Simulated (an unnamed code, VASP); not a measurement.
**One calculation of MnH2O2 (Pyrochroite), two programs**

File INCAR:

```
SYSTEM = MnH2O2
ALGO = Normal
EDIFF = 1E-7
ENCUT = 520
GGA = PE
ISIF = 2
ISMEAR = -1
ISPIN = 2
LASPH = .TRUE.
LCHARG = .FALSE.
LMAXMIX = 4
LORBIT = 11
LREAL = .FALSE.
LWAVE = .FALSE.
MAGMOM = 4 0 0 0 0
NBANDS = 26
NELM = 120
PREC = Accurate
SIGMA = 0.05
```

The input KPOINTS:

```
k-points
0
G
  9 9 6
  0 0 0
```

Contents of POSCAR:

```
MnH2O2
1.0
    3.2715238061      0.0000000000      0.0000000000
   -1.6357619030      2.8332227251      0.0000000000
    0.0000000000      0.0000000000      4.5096697388
Mn O H
1 2 2
Direct
    0.0000000000      0.0000000000      0.0000000000
    0.6666666667      0.3333333333      0.7740000000
    0.3333333333      0.6666666667      0.2260000000
    0.6666666667      0.3333333333      0.5540000000
    0.3333333333      0.6666666667      0.4460000000
```

The input input.yaml:

```yaml
crystal:
  lattice:
    - [3.2715238061, 0.0, 0.0]
    - [-1.635761903, 2.8332227251, 0.0]
    - [0.0, 0.0, 4.5096697388]
  atoms:
    - { symbol: Mn, position: [0.0, 0.0, 0.0], spin: 4.0 }
    - { symbol: O, position: [0.6666666667, 0.3333333333, 0.774] }
    - { symbol: O, position: [0.3333333333, 0.6666666667, 0.226] }
    - { symbol: H, position: [0.6666666667, 0.3333333333, 0.554] }
    - { symbol: H, position: [0.3333333333, 0.6666666667, 0.446] }
hamiltonian:
  xc: pbe
  pseudopotentials: { kind: paw }
magnetization:
  spin_polarized: true
kpoints:
  mp_grid: { grid: [9, 9, 6] }
scf:
  occupations: { method: fermi_dirac, width: 0.05 }
output:
  forces: true
  stress: true
  eigenvalues: true
  write_density: true
  write_potential: true
  elf: true
  volumetric_format: npy
```

Change from the starting cell: volume scaled by 1.02.

Alike in both runs: task single point; functional PBE; k mesh 9 × 9 × 6; occupations fermi-dirac, width 0.05 eV; collinear spin, ferromagnetic start.

|  | VASP | unnamed code |
| --- | --- | --- |
| version | VASP 6.6.1 | unnamed code |
| potentials or method | VASP PAW PBE potentials, release 64 (Mn_pv, O, H) | unnamed-code PAW |
| plane-wave cutoff (eV) | 520 | 420 |
| valence electrons in the cell | 27 | 29 |

|  | VASP | unnamed code | unnamed code less VASP |
| --- | --- | --- | --- |
| gap on the k mesh at the Fermi level (eV) | 0.30 | 0.29 | -0.009 |
| least direct gap on the mesh (eV) | 0.47 | 0.46 | -0.011 |
| pressure (GPa) | 7.9 | 7.8 | -0.17 |
| largest component of the traceless stress (GPa) | 4.27 | 4.78 | +0.506 |
| rms of the force components (eV/Å) | 0.557 | 0.591 | +0.0342 |
| net moment per atom (μB) | 1.00 | 1.00 | 0.000 |
| size of the moment on the site where the two differ most (μB) | 4.49 | 4.13 | -0.359 |

Site moments also hang on the region over which each program counts them. Atom by atom the forces differ by 0.041 eV/Å (rms over components). The two sets of potentials don't hold the same shells in valence.

Caveats: a cell with one magnetic atom can't hold antiferromagnetic order, which such compounds often take; forces of over 1 eV/Å show positions far from the minimum, so gaps and moduli don't describe the material at rest; an odd mesh through Γ misses points on the zone boundary, where band edges often lie (VASP); odd divisions of the mesh miss points on the zone boundary, where band edges often lie, so the gap on the mesh can be too wide (unnamed code); the pressure holds a Pulay correction of +0.8 GPa for the finite cutoff (unnamed code).

How long it took:

- unnamed code: 6.7 s of wall time on 2 threads of an Intel Xeon at 2.7 GHz, started by `dft run input.yaml --threads 2 --pin off --max-ram 5120MiB --backend cpu --events-out ev --progress --plain --runs-dir out`.

Each time is that of a single run on a shared host, so it is rough. A run may also have computed things that aren't shown. The unnamed code was a development build. These times show the scale of the cost.
